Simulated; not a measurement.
COS on a (111) slab of Au (Fm-3m (No. 225)), 3 planes, outer planes Au (top) and Au (bottom), 1 a cell of 29.2 Å², relaxed and still whole (its atoms last):

```yaml
crystal:
  lattice:
    - [5.80279, 0.00000, 0.00000]
    - [-2.90140, 5.02536, 0.00000]
    - [0.00000, 0.00000, 23.30286]
  atoms:
    - { symbol: Au, position: [0.33333, 0.16667, 0.34331] }
    - { symbol: Au, position: [0.33333, 0.66667, 0.34331] }
    - { symbol: Au, position: [0.83333, 0.16667, 0.34331] }
    - { symbol: Au, position: [0.83333, 0.66667, 0.34331] }
    - { symbol: Au, position: [0.66714, 0.33364, 0.45026] }
    - { symbol: Au, position: [0.66748, 0.83402, 0.45042] }
    - { symbol: Au, position: [0.16674, 0.33337, 0.45038] }
    - { symbol: Au, position: [0.16690, 0.83381, 0.45055] }
    - { symbol: Au, position: [0.00060, 0.50066, 0.55762] }
    - { symbol: Au, position: [0.00142, 0.00111, 0.55778] }
    - { symbol: Au, position: [0.50045, 0.50004, 0.55673] }
    - { symbol: Au, position: [0.50095, 0.00053, 0.55759] }
    - { symbol: O, position: [0.54593, 0.55330, 0.70923] }
    - { symbol: C, position: [0.74652, 0.75308, 0.70369] }
    - { symbol: S, position: [0.01471, 0.02038, 0.69501] }
```

Computed with DFT PBE+D3(BJ), scalar-relativistic, plane waves, PAW. Plane waves to 420 eV, a k mesh through Γ of 4×4×1 on the computed 15-atom cell and Gaussian smearing (0.10 eV); no spin polarisation. The cell repeats along c with a dipole correction in the vacuum.

It binds with 0.40 eV a molecule against the clean slab and the free molecule (no zero-point or thermal terms); its shortest contact is S–Au 3.20 Å. Take first-order desorption with no barrier to adsorption, no reaction on the face and an assumed prefactor of 10^13 s⁻¹.

(1) How long does a molecule stay at 473 K?

(2) Where does its peak lie in a desorption experiment heated at 5 K/s?

(3) Is this physisorption or chemisorption?

## Answers

(1) τ = ν⁻¹·exp(E/k_BT) with k_BT = 0.0408 eV: E/k_BT = 9.8, so τ ≈ 2×10^-9 s. At about one hit a site a second (10⁻⁶ mbar) the coverage is near τ × 1 s⁻¹, so a layer needs roughly 5×10^2 mbar.

(2) The peak obeys E/(k_B·T_p²) = (ν/β)·exp(−E/k_BT_p). Solving gives T_p ≈ 155 K (E/k_BT_p = 30.0). An error of 0.1 eV in E moves it by about 39 K, and larger molecules have larger prefactors, which lowers it.

(3) The tightest contact, S–Au 3.20 Å, is 1.33 times the sum of covalent radii, and deformation and lateral interaction add up to -0.06 eV; about 0.03 e cross the plane between them. It lies between the two: closer or more distorted than a van der Waals contact, longer than a covalent bond.

Wall time of the runs, where recorded: PBE+D3(BJ) cell relaxation, 4 s; PBE+D3(BJ) single point (3 runs, 3 to 15 atoms), 2.3 to 27 s each; PBE+D3(BJ) relaxation (4 runs, 3 to 15 atoms), 15 s to 9.5 min each. They ran on 4 threads of Arm Neoverse V1 or Arm Neoverse V2. Launch command of the longest: `dft run input.yaml --threads 4 --pin off --max-ram 10240MiB --backend cpu --events-out ev --progress --plain --runs-dir out`. The times give a sense of scale, and aren't a controlled comparison. The hosts were shared, so the times are rough. The program was a development build.
